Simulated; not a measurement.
GaN with Si replacing N: what each run costs

GaN with Si replacing N, cell charge -1. Cell: 32 atoms, space group P3m1, a = 6.360 Å, b = 6.360 Å, c = 10.332 Å, α = 90.00°, β = 90.00°, γ = 120.00°.

All runs are DFT with the program on 1 thread of Arm Neoverse V1 (aarch64; 8 cores open to the job, memory cap 3.0 GiB, no GPU), a shared host.

Question: Rank the runs by wall time, shortest first.
A. relaxation of the ions, PBE, 420 eV, 4×4×2 k-points, smearing 0.01 eV
B. single point at relaxed positions, r2SCAN, 500 eV, 4×4×2 k-points, smearing 0.01 eV
C. single point, PBE, 420 eV, 4×4×2 k-points, smearing 0.01 eV

Answer: C (91 s, 0.88 GiB), B (3.1 min, 1.5 GiB), A (4.3 min, 1 GiB).
